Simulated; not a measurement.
What does this script print? It uses an electronic-structure code, Python API.

The script, `inagte2.py`:
```python
"""Energy against volume for InAgTe2, with a fit."""

from dataclasses import dataclass

import dft as az
import numpy as np


@dataclass
class RunConfig:
    xc: str = "lda"
    smearing: str = "Fermi-Dirac"
    cutoff_ev: int = 500
    kgrid: tuple[int, ...] = (5, 5, 4)


opts = RunConfig()

VECTORS = np.array([
    [4.563123, 0.0, 0.0],
    [0.0, 4.563123, 0.0],
    [0.0, 0.0, 6.539471],
])
SITES = [
    ("In", (0.5, 0.5, 0.5)),
    ("Ag", (0.0, 0.0, 0.0)),
    ("Te", (0.0, 0.5, 0.243288)),
    ("Te", (0.5, 0.0, 0.756712)),
]


def build(cell):
    crystal = az.Crystal(lattice=az.Lattice.of(cell))
    for symbol, position in SITES:
        crystal = crystal.atom(symbol, position)
    return crystal

# uniform scaling of the cell
volumes, energies = [], []
for scale in np.linspace(0.92, 1.08, 7):
    cell = VECTORS * scale ** (1 / 3)
    calculation = (
        build(cell).calculation()
        .functional(opts.xc)
        .pseudopotentials("paw")
        .occupations(opts.smearing)
        .basis(opts.cutoff_ev)
        .kpoints(*opts.kgrid)
    )
    data = calculation.run(threads=1).report
    volumes.append(abs(np.linalg.det(cell)) / len(SITES))
    energies.append(data["free_energy_ev"] / len(SITES))
    print(f"V = {volumes[-1]:8.4f} A^3/atom  F = {energies[-1]:.5f} eV/atom")

# third-order Birch-Murnaghan: a cubic in V^(-2/3)
x = np.array(volumes) ** (-2 / 3)
poly = np.polynomial.Polynomial.fit(x, energies, 3).convert()
roots = poly.deriv().roots()
x0 = min((r.real for r in roots if abs(r.imag) < 1e-9 and poly.deriv(2)(r.real) > 0), key=lambda r: abs(r - x.mean()))
v0 = x0 ** -1.5
b0 = 4 / 9 * poly.deriv(2)(x0) * v0 ** (-7 / 3) * 160.21766
b1 = 4 + 2 / 3 * x0 * poly.deriv(3)(x0) / poly.deriv(2)(x0)
print(f"V0 = {v0:.4f} A^3/atom, B0 = {b0:.1f} GPa, dB/dP = {b1:.2f}")
```

```console
$ python inagte2.py
V =  31.3181 A^3/atom  F = -6642.61811 eV/atom
V =  32.2258 A^3/atom  F = -6642.62001 eV/atom
V =  33.1336 A^3/atom  F = -6642.61429 eV/atom
V =  34.0414 A^3/atom  F = -6642.60213 eV/atom
V =  34.9491 A^3/atom  F = -6642.58455 eV/atom
V =  35.8569 A^3/atom  F = -6642.56241 eV/atom
V =  36.7647 A^3/atom  F = -6642.53645 eV/atom
V0 = 31.9778 A^3/atom, B0 = 49.6 GPa, dB/dP = 5.01
```

A third-order Birch-Murnaghan fit through the 7 points has its minimum at 31.98 Å³ an atom, 6.1 % below the typed cell, with a bulk modulus of 50 GPa and dB/dP = 5.0. From that minimum the energy rises by 2.2 meV an atom on the compressed side and 83.9 meV on the expanded side. The window is off centre, so dB/dP is rough.

Reading the output:
- Absolute energies stand on the zero of these potentials, so only differences at equal settings mean something.
- Shape and fractional positions are held along the curve, so the bulk modulus is an upper value where they are free to relax, by a factor of two or more in layered or hydrogen-bonded cells.
- This cell is a computed structure, which may not be the phase found in nature.
- Run time: 50 s on 1 thread of Arm Neoverse V2, on a shared host, peak memory 0.48 GiB.
